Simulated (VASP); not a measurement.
# CaSe (Fm-3m) in VASP: settings compared, part 2 of 2

VASP 6.6.1.

### 4 Band structure, PBE, spin-orbit coupling, no magnetisation

INCAR

```
  ALGO = Fast
  EDIFF = 1E-7
  ENCUT = 520
  GGA = PE
  GGA_COMPAT = False
  ISIF = 2
  ISMEAR = 0
  KPAR = 2
  LASPH = True
  LCHARG = False
  LORBIT = 11
  LREAL = False
  LSORBIT = True
  LWAVE = False
  MAGMOM = 0 0 0 0 0 0
  NELM = 60
  PREC = Accurate
  SIGMA = 0.02
```

KPOINTS

```
k-points
0
Gamma
  6 6 6
```

POSCAR

```
CaSe
1.0
    0.0000000000      2.9560000000      2.9560000000
    2.9560000000      0.0000000000      2.9560000000
    2.9560000000      2.9560000000      0.0000000000
Se Ca
1 1
Direct
    0.5000000000      0.5000000000      0.5000000000
    0.0000000000      0.0000000000      0.0000000000
```

KPOINTS_OPT

```
path GXWKGLUWLK,UX
10
line-mode
reciprocal
 0.0000000000  0.0000000000  0.0000000000  G
 0.5000000000  0.0000000000  0.5000000000  X

 0.5000000000  0.0000000000  0.5000000000  X
 0.5000000000  0.2500000000  0.7500000000  W

 0.5000000000  0.2500000000  0.7500000000  W
 0.3750000000  0.3750000000  0.7500000000  K

 0.3750000000  0.3750000000  0.7500000000  K
 0.0000000000  0.0000000000  0.0000000000  G

 0.0000000000  0.0000000000  0.0000000000  G
 0.5000000000  0.5000000000  0.5000000000  L

 0.5000000000  0.5000000000  0.5000000000  L
 0.6250000000  0.2500000000  0.6250000000  U

 0.6250000000  0.2500000000  0.6250000000  U
 0.5000000000  0.2500000000  0.7500000000  W

 0.5000000000  0.2500000000  0.7500000000  W
 0.5000000000  0.5000000000  0.5000000000  L

 0.5000000000  0.5000000000  0.5000000000  L
 0.3750000000  0.3750000000  0.7500000000  K

 0.6250000000  0.2500000000  0.6250000000  U
 0.5000000000  0.0000000000  0.5000000000  X
```

Potentials or basis: VASP PAW PBE potentials, release 64 (Se, Ca_sv).

Run with:

```console
cat potpaw_PBE.64/Se/POTCAR potpaw_PBE.64/Ca_sv/POTCAR > POTCAR
mpirun -np 2 vasp_ncl > vasp.out
```

Run time: 81 s. Hardware: 2 MPI ranks of AMD EPYC 9R45 (Zen 5), shared host; peak memory 0.3 GiB.

It converged, with:

| Item | Value |
| --- | --- |
| Free energy | -9.4998 eV |
| Pressure | 1.4 GPa |
| Valence electrons inside the program's atomic spheres | Se 3.93; Ca 8.13 |

### 5 Band structure, LDA, spin-orbit coupling, no magnetisation

Edit INCAR of step 4 so:

```diff
@@ -3,3 +3,3 @@
   ENCUT = 520
-  GGA = PE
+  GGA = CA
   GGA_COMPAT = False
```

KPOINTS is that of step 4.

POSCAR is that of step 4.

KPOINTS_OPT is that of step 4.

Potentials or basis: VASP PAW LDA potentials, release 64 (Se, Ca_sv).

Run with:

```console
cat potpaw_LDA.64/Se/POTCAR potpaw_LDA.64/Ca_sv/POTCAR > POTCAR
mpirun -np 2 vasp_ncl > vasp.out
```

Wall time 73 s (2 MPI ranks of AMD EPYC 9R45 (Zen 5), shared host); peak memory 0.26 GiB.

The run converged. Its results:

```
Free energy                                           : -10.5782 eV
Pressure                                              : -2.9 GPa
Valence electrons inside the program's atomic spheres : Se 3.92; Ca 8.13
```

### 6 Band structure, r2SCAN, spin-orbit coupling, no magnetisation

INCAR

```
  ALGO = Normal
  EDIFF = 1E-7
  ENCUT = 520
  GGA_COMPAT = False
  ISIF = 2
  ISMEAR = 0
  KPAR = 2
  LASPH = True
  LCHARG = False
  LMIXTAU = True
  LORBIT = 11
  LREAL = False
  LSORBIT = True
  LWAVE = False
  MAGMOM = 0 0 0 0 0 0
  METAGGA = R2SCAN
  NELM = 60
  PREC = Accurate
  SIGMA = 0.02
```

KPOINTS is that of step 5.

POSCAR is that of step 5.

KPOINTS_OPT is that of step 5.

Potentials or basis: VASP PAW PBE potentials, release 64 (Se, Ca_sv).

Run with:

```console
cat potpaw_PBE.64/Se/POTCAR potpaw_PBE.64/Ca_sv/POTCAR > POTCAR
mpirun -np 2 vasp_ncl > vasp.out
```

OUTCAR:

```text
EDIFF = 1E-7
   ENCUT = 520
   ISIF = 2
   ISMEAR = 0
   LASPH = True
   LORBIT = 11
   LREAL = False
   LSORBIT = True
   METAGGA = R2SCAN
   NELM = 60
   PREC = Accurate

 ion  position               nearest neighbor table
   1  0.500  0.500  0.500-   2 2.96   2 2.96   2 2.96   2 2.96   2 2.96   2 2.96
   2  0.000  0.000  0.000-   1 2.96   1 2.96   1 2.96   1 2.96   1 2.96   1 2.96

  LATTYP: Found a face centered cubic cell.
 ALAT       =     5.9120000000

  Lattice vectors:

 A1 = (   0.0000000000,   2.9560000000,   2.9560000000)
 A2 = (   2.9560000000,   0.0000000000,   2.9560000000)
 A3 = (   2.9560000000,   2.9560000000,   0.0000000000)

Analysis of symmetry for initial positions (statically):
=====================================================================
 Subroutine PRICEL returns:
 Original cell was already a primitive cell.

 Routine SETGRP: Setting up the symmetry group for a
 face centered cubic supercell.

 Subroutine GETGRP returns: Found 48 space group operations
 (whereof 48 operations were pure point group operations)
 out of a pool of 48 trial point group operations.

The static configuration has the point symmetry O_h .

Analysis of symmetry for dynamics (positions and initial velocities):
=====================================================================
 Subroutine PRICEL returns:
 Original cell was already a primitive cell.

 Routine SETGRP: Setting up the symmetry group for a
 face centered cubic supercell.

 Subroutine GETGRP returns: Found 48 space group operations
 (whereof 48 operations were pure point group operations)
 out of a pool of 48 trial point group operations.

The dynamic configuration has the point symmetry O_h .

Analysis of structural, dynamic, and magnetic symmetry:
=====================================================================
 Subroutine PRICEL returns:
 Original cell was already a primitive cell.

 Routine SETGRP: Setting up the symmetry group for a
 face centered cubic supercell.

 Subroutine GETGRP returns: Found 48 space group operations
 (whereof 48 operations were pure point group operations)
 out of a pool of 48 trial point group operations.

The overall configuration has the point symmetry O_h .

 Subroutine INISYM returns: Found 48 space group operations
 (whereof 48 operations are pure point group operations),
 and found     1 'primitive' translations

----------------------------------------------------------------------------------------

                                     Primitive cell

  volume of cell :      51.6587

  direct lattice vectors                    reciprocal lattice vectors
     0.000000000  2.956000000  2.956000000    -0.169147497  0.169147497  0.169147497
     2.956000000  0.000000000  2.956000000     0.169147497 -0.169147497  0.169147497
     2.956000000  2.956000000  0.000000000     0.169147497  0.169147497 -0.169147497

  length of vectors
     4.180415290  4.180415290  4.180415290     0.292972058  0.292972058  0.292972058
[... 121 lines left out ...]
  ---------------------------------------------------
  free energy    TOTEN  =       -25.99574967 eV

  energy without entropy =      -25.99574967  energy(sigma->0) =      -25.99574967

 E-fermi :   2.4303     XC(G=0):  -9.5876

 val. band max:        2.3280771011   @ k =   0.0000   0.0000   0.0000
 cond. band min:       4.6839116232   @ k =   0.5000   0.5000   0.0000
 fundamental gap:      2.3558345221
 Fermi energy:         2.4303267148

 k-point     1 :       0.0000    0.0000    0.0000
  band No.  band energies     occupation
      1     -39.0965      1.00000
      2     -39.0965      1.00000
      3     -19.4611      1.00000
      4     -19.4611      1.00000
      5     -19.0826      1.00000
      6     -19.0826      1.00000
[... 421 lines left out ...]
     23       8.6519      0.00000
     24       8.6519      0.00000

------------------------ aborting loop because EDIFF is reached ----------------------------------------

  FORCE on cell =-STRESS in cart. coord.  units (eV):
  Direction    XX          YY          ZZ          XY          YZ          ZX
  --------------------------------------------------------------------------------------
  -------------------------------------------------------------------------------------
  Total        0.2812129      0.2812129      0.2812129      0.0000000      0.0000000      0.0000000
  in kB        8.7217287      8.7217287      8.7217287      0.0000000      0.0000000      0.0000000
  external PRESSURE =       8.7217287 kB  Pullay stress =       0.0000000 kB

 VOLUME and BASIS-vectors are now :
 -----------------------------------------------------------------------------
  energy-cutoff  :      520.00
  volume of cell :       51.66
      direct lattice vectors                 reciprocal lattice vectors
     0.000000000  2.956000000  2.956000000    -0.169147497  0.169147497  0.169147497
     2.956000000  0.000000000  2.956000000     0.169147497 -0.169147497  0.169147497
     2.956000000  2.956000000  0.000000000     0.169147497  0.169147497 -0.169147497

 POSITION                                       TOTAL-FORCE (eV/Angst)
 -----------------------------------------------------------------------------------
      2.95600      2.95600      2.95600         0.000000     -0.000000     -0.000000
      0.00000      0.00000      0.00000        -0.000000      0.000000      0.000000
 -----------------------------------------------------------------------------------
    total drift:                                0.000000     -0.000000     -0.000000

  FREE ENERGIE OF THE ION-ELECTRON SYSTEM (eV)
  ---------------------------------------------------
  free  energy   TOTEN  =       -25.9957496675 eV

  energy  without entropy=      -25.9957496675  energy(sigma->0) =      -25.99574967

 Spin-Orbit-Coupling matrix elements

 Ion:    1  E_soc:     -0.0334274
 l=   1
     0.0000000    -0.0055709    -0.0055709
    -0.0055709     0.0000000    -0.0055709
    -0.0055709    -0.0055709     0.0000000
 l=   2
     0.0000000    -0.0000004     0.0000000    -0.0000004     0.0000000
    -0.0000004     0.0000000     0.0000000    -0.0000004     0.0000000
     0.0000000     0.0000000     0.0000000     0.0000000     0.0000000
    -0.0000004    -0.0000004     0.0000000     0.0000000     0.0000000
     0.0000000     0.0000000     0.0000000     0.0000000     0.0000000
 l=   3
     0.0000000     0.0000000     0.0000000     0.0000000     0.0000000     0.0000000     0.0000000
     0.0000000     0.0000000     0.0000000     0.0000000     0.0000000     0.0000000     0.0000000
     0.0000000     0.0000000     0.0000000     0.0000000     0.0000000     0.0000000     0.0000000
     0.0000000     0.0000000     0.0000000     0.0000000     0.0000000     0.0000000     0.0000000
     0.0000000     0.0000000     0.0000000     0.0000000     0.0000000     0.0000000     0.0000000
     0.0000000     0.0000000     0.0000000     0.0000000     0.0000000     0.0000000     0.0000000
     0.0000000     0.0000000     0.0000000     0.0000000     0.0000000     0.0000000     0.0000000

 Ion:    2  E_soc:     -0.0056877
 l=   1
     0.0000000    -0.0009379    -0.0009379
    -0.0009379     0.0000000    -0.0009379
    -0.0009379    -0.0009379     0.0000000
 l=   2
     0.0000000     0.0000010     0.0000000     0.0000010    -0.0000110
     0.0000010     0.0000000    -0.0000083     0.0000010    -0.0000028
     0.0000000    -0.0000083     0.0000000    -0.0000083     0.0000000
     0.0000010     0.0000010    -0.0000083     0.0000000    -0.0000028
    -0.0000110    -0.0000028     0.0000000    -0.0000028     0.0000000
 l=   3
     0.0000000     0.0000000     0.0000000     0.0000000     0.0000000     0.0000000     0.0000000
     0.0000000     0.0000000     0.0000000     0.0000000     0.0000000     0.0000000     0.0000000
     0.0000000     0.0000000     0.0000000     0.0000000     0.0000000     0.0000000     0.0000000
     0.0000000     0.0000000     0.0000000     0.0000000     0.0000000     0.0000000     0.0000000
     0.0000000     0.0000000     0.0000000     0.0000000     0.0000000     0.0000000     0.0000000
     0.0000000     0.0000000     0.0000000     0.0000000     0.0000000     0.0000000     0.0000000
     0.0000000     0.0000000     0.0000000     0.0000000     0.0000000     0.0000000     0.0000000

 total charge

# of ion       s       p       d       tot
------------------------------------------
    1        1.425   2.557   0.005   3.987
    2        2.028   5.856   0.220   8.104
--------------------------------------------------
tot          3.453   8.413   0.225  12.091

 magnetization (x)

# of ion       s       p       d       tot
------------------------------------------
    1        0.000   0.000   0.000   0.000
    2        0.000  -0.000  -0.000   0.000
--------------------------------------------------
tot          0.000  -0.000  -0.000   0.000

 magnetization (y)

# of ion       s       p       d       tot
------------------------------------------
    1       -0.000   0.000   0.000  -0.000
    2        0.000  -0.000   0.000   0.000
--------------------------------------------------
tot          0.000  -0.000   0.000   0.000

 magnetization (z)

# of ion       s       p       d       tot
------------------------------------------
    1        0.000   0.000   0.000   0.000
    2       -0.000  -0.000   0.000  -0.000
--------------------------------------------------
tot         -0.000  -0.000   0.000  -0.000
```

Run time: 6.2 min. Hardware: 2 MPI ranks of AMD EPYC 9R45 (Zen 5), shared host; peak memory 0.35 GiB.

Results:

```
Free energy                                           : -25.9957 eV
Pressure                                              : 0.9 GPa
Valence electrons inside the program's atomic spheres : Se 3.99; Ca 8.10
```

Caveat: the PAW data sets were made with another functional, which shifts forces and pressure a little.

### 7 For comparison

An earlier run on the cell as given: functional PBEsol; potentials or basis VASP PAW PBE potentials, release 64 (Se, Ca_sv); cutoff 520 eV; k mesh 8 × 8 × 8; occupations fermi-dirac, width 0.05 eV; no spin polarisation.

- Pressure: -0.9 GPa
- Band gap on the k mesh: 1.92 eV, indirect (least direct gap 2.87 eV)

### 8 Overview

| task | level | potentials or basis | spin | k mesh | cutoff (eV) | smearing | ladder | GW scheme | GW iterations | cutoff of the response function | frequency points | mesh quality | pressure (GPa) |
| --- | --- | --- | --- | --- | --- | --- | --- | --- | --- | --- | --- | --- | --- |
| band structure | TB-mBJ | VASP PAW PBE potentials, release 64 (Se, Ca_sv) | SOC, no magnetisation | 6 × 6 × 6 | 520 | gaussian 0.02 eV | gaps | - | - | - | - | not flagged | - |
| G0W0 quasiparticle levels | PBE | VASP PAW PBE potentials, release 64 (Se_GW, Ca_sv_GW) | off | 4 × 4 × 4 | 500 | gaussian 0.01 eV | gaps | G0W0 | 1 | 150 | 50 | coarse | - |
| band structure | PBE | VASP PAW PBE potentials, release 64 (Se, Ca_sv) | SOC, no magnetisation | 6 × 6 × 6 | 520 | gaussian 0.02 eV | free | - | - | - | - | not flagged | 1.4 |
| band structure | LDA | VASP PAW LDA potentials, release 64 (Se, Ca_sv) | SOC, no magnetisation | 6 × 6 × 6 | 520 | gaussian 0.02 eV | free | - | - | - | - | not flagged | -2.9 |
| band structure | r2SCAN | VASP PAW PBE potentials, release 64 (Se, Ca_sv) | SOC, no magnetisation | 6 × 6 × 6 | 520 | gaussian 0.02 eV | free | - | - | - | - | not flagged | 0.9 |
| single point | PBEsol | VASP PAW PBE potentials, release 64 (Se, Ca_sv) | off | 8 × 8 × 8 | 520 | fermi-dirac 0.05 eV | free | - | - | - | - | not flagged | -0.9 |

Alike in all rows: cell as given.

Caveats: some runs use coarse meshes; the PAW data sets were made with another functional, which shifts forces and pressure a little (some runs); bands, screening cutoff and mesh are small and nothing is extrapolated, so the quasiparticle values aren't converged (some runs).

Total energies depend on the potentials used, so only differences within one code and one set of settings carry meaning.
